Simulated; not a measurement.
**TaS2 under strong compression**

```
CELL_PARAMETERS angstrom
1.66881 0.96349 6.32841
-1.66881 0.96349 6.32841
0.00000 -1.92698 6.32841
ATOMIC_POSITIONS crystal
Ta 0.16675 0.16675 0.16675
S 0.58181 0.58181 0.58181
S 0.41845 0.41845 0.41845
```

The base volume is that of a database entry, so it needn't be at zero pressure; the structure needn't be the stable phase, at rest or compressed.

Its volume is scaled at fixed shape and fractional positions.

All numbers are PBE results (scalar-relativistic) from the program, with a Γ-centred 13×13×13 k mesh, Fermi–Dirac smearing of 0.05 eV, no spin polarisation. Methods: LAPW: all electrons, basis error target 1 meV/atom; PAW: frozen-core files, cutoff 420 eV; crystal datasets: all electrons, by PAW datasets that the program makes for each cell.

Energies are extrapolated to zero smearing and count from the unscaled cell; pressure is positive in compression; gaps take the mesh and a band path. No temperature or zero-point motion is included.

Spin–orbit coupling is left out, which matters for the heavy atoms. The structure type is held throughout; the real material can change phase at far lower pressure.

```tsv
V/V0	V (Å³/atom)	P LAPW (GPa)	ΔE LAPW (eV/atom)	P PAW − LAPW (GPa)	ΔE PAW − LAPW (meV/atom)
1.00	20.35	1.48	0.000	-0.05	0.0
0.90	18.32	18.18	?	0.07	0.0
0.80	16.28	46.2	0.509	0.39	2.7
0.65	13.23	?	2.076	1.86	21.5
```

Task: What belongs in the row "0.65", column "P LAPW (GPa)"?

Result: 130.1.

Task: What belongs in the row "0.90", column "ΔE LAPW (eV/atom)"?

Result: 0.115.

Task: From the table, what is the rise of the enthalpy H = E + pV up to the last row, and how stiff is the crystal between the last two rows?

Result: ΔH = 2.076 eV + (130.1 GPa × 13.23 Å³ − 1.48 GPa × 20.35 Å³) × 0.006242 eV/(GPa·Å³) = 12.63 eV/atom, of which pV makes 84 %. The mean bulk modulus there is −ΔP/Δln V = 404 GPa.

Task: At the smallest volume, how far do crystal datasets lie from LAPW in pressure and in the largest force component?

Result: crystal datasets: -0.01 GPa, 0.001 eV/Å, on a LAPW pressure of 130.1 GPa.

Task: How do the Löwdin populations by LAPW change from the unscaled cell to the last row?

Result: Ta 5s 1.98 → 1.94, Ta 6s 0.60 → 0.54, Ta 5d 3.85 → 4.63, S 3s 1.77 → 1.61, S 3p 4.43 → 4.25 electrons an atom. These are projections on the shells that the free atoms fill; 0.20 e a cell lies outside them at the start and 0.25 e at the end.

Run times: 9 timed runs behind this (inputs of 3 atoms) needed 19 s to 4.9 min of wall time each (median 2 min), on one thread of Arm Neoverse V2. Launch command: `dft run input.yaml --threads 1 --pin off --max-ram 3072MiB --backend cpu --events-out ev --progress --plain --runs-dir out`. The hosts were shared, so the times are rough. The program was a development build.
